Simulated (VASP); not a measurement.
# What a plain VASP input misses: surface energy

Plain means here: program defaults, thin vacuum, coarse mesh. The error is the difference from a run with the tightest settings of the same material. Wanted: surface energy, atoms not relaxed within 0.02 J/m²; face levels within 0.04 eV.

| Material | Functional | Surface energy, atoms not relaxed: error (J/m²) | Face levels: error (eV) | Worst error over its tolerance |
|---|---|---|---|---|
| Si (slab) | RPBE | 0.075 | 0.060 | 3.8 |
| Rb (slab) | PBEsol | 0.009 | 0.142 | 3.5 |
| Sn (slab) | PBE | 0.102 | 0.099 | 5.1 |
| BAs (slab) | PBEsol | 0.017 | 0.041 | 1.02 |
| ZnS (slab) | PBE | 0.006 | 0.034 | 0.86 |
| MgS (slab) | PBEsol | 0.007 | 0.211 | 5.3 |
| Se (slab) | PBE | 0.019 | 0.042 | 1.04 |

6 of the 7 plain inputs miss the tolerance; the largest miss is MgS (slab), at 5.3 times it.

Timing: 7 timed runs behind this (inputs of 4 to 20 atoms) took 9.4 to 57 min of wall time each (median 17 min), on 4 to 8 MPI ranks of various AMD EPYC and Intel Xeon processors. The hosts were shared, so the times are rough.
